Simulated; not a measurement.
BaZn2As2: band structure with RPBE

The system is BaZn2As2.

```xyz
5
Lattice="-2.0538 2.0538 6.8110 2.0538 -2.0538 6.8110 2.0538 2.0538 -6.8110" Properties=species:S:1:pos:R:3 pbc="T T T"
Ba    0.0000    0.0000    0.0000
As    0.0000    0.0000    4.9228
As    0.0000    0.0000    8.6991
Zn    2.0538    0.0000    3.4055
Zn    0.0000    2.0538    3.4055
```

The cell is a database's computed one.

```json
{
  "Program": "unnamed code",
  "Task": "band structure",
  "Functional": "RPBE",
  "Potentials or basis": "built-in PAW",
  "Cutoff": "420 eV (not typed: the program's choice for these potentials)",
  "k mesh": "9 × 9 × 9",
  "Occupations": "fermi-dirac, width 0.05 eV",
  "Spin": "no spin polarisation",
  "Path": "[[\"G\", \"X\", \"Y\", \"S\", \"G\", \"Z\", \"S1\", \"N\", \"P\", \"Y1\", \"Z\"], [\"X\", \"P\"]]",
  "Points for each segment of the path": "14"
}
```

```
Pressure               : 3.8 GPa
Largest force          : 0.487 eV/Å
Band gap on the k mesh : none (metal or under the smearing width)
```

Forces on the atoms (eV/Å):
```
Ba   0.000  0.000  0.000
As   0.000  0.000  0.487
As   0.000  0.000 -0.487
Zn   0.000  0.000  0.000
Zn   0.000  0.000  0.000
```

Stress tensor (GPa, compression positive):
```
3.96 0.00 0.00
0.00 3.96 0.00
0.00 0.00 3.50
```

Levels at the corners of the path, in eV from the Fermi level:
```csv
point,band 29,band 30,band 31,band 32,band 33,band 34,band 35,band 36
Γ,-2.45,-0.13,-0.13,0.11,0.42,0.77,1.43,2.21
X,-3.66,-3.31,-2.67,-2.27,1.18,1.67,2.88,3.61
Y,-3.65,-3.27,-2.71,-2.27,1.31,1.81,2.85,3.64
S,-2.01,-1.35,-1.17,-0.59,0.73,1.64,2.08,3.00
Γ,-2.45,-0.13,-0.13,0.11,0.42,0.77,1.43,2.21
Z,-2.27,-2.27,-0.43,-0.43,-0.09,0.90,2.21,3.30
S1,-2.01,-1.35,-1.17,-0.59,0.73,1.64,2.08,3.00
N,-1.78,-1.63,-1.24,-0.75,1.01,1.85,2.42,2.82
P,-3.62,-2.99,-2.99,-2.37,1.99,2.13,2.20,2.20
Y1,-3.65,-3.27,-2.71,-2.27,1.31,1.81,2.85,3.64
Z,-2.27,-2.27,-0.43,-0.43,-0.09,0.90,2.21,3.30
X,-3.66,-3.31,-2.67,-2.27,1.18,1.67,2.88,3.61
P,-3.62,-2.99,-2.99,-2.37,1.99,2.13,2.20,2.20
```

Run time: 8.6 s on 2 threads of AMD EPYC 9R45 96-Core Processor (Zen 5) (shared host), peak memory 0.71 GiB.

The gap isn't set beside the measured one, since this odd mesh misses points on the zone boundary.

Caveat: spin-orbit coupling is left out, which moves the levels of the heavy elements; the PAW data sets come from PBE, with cores solved anew for the run's functional, which leaves a small shift of forces and pressure.
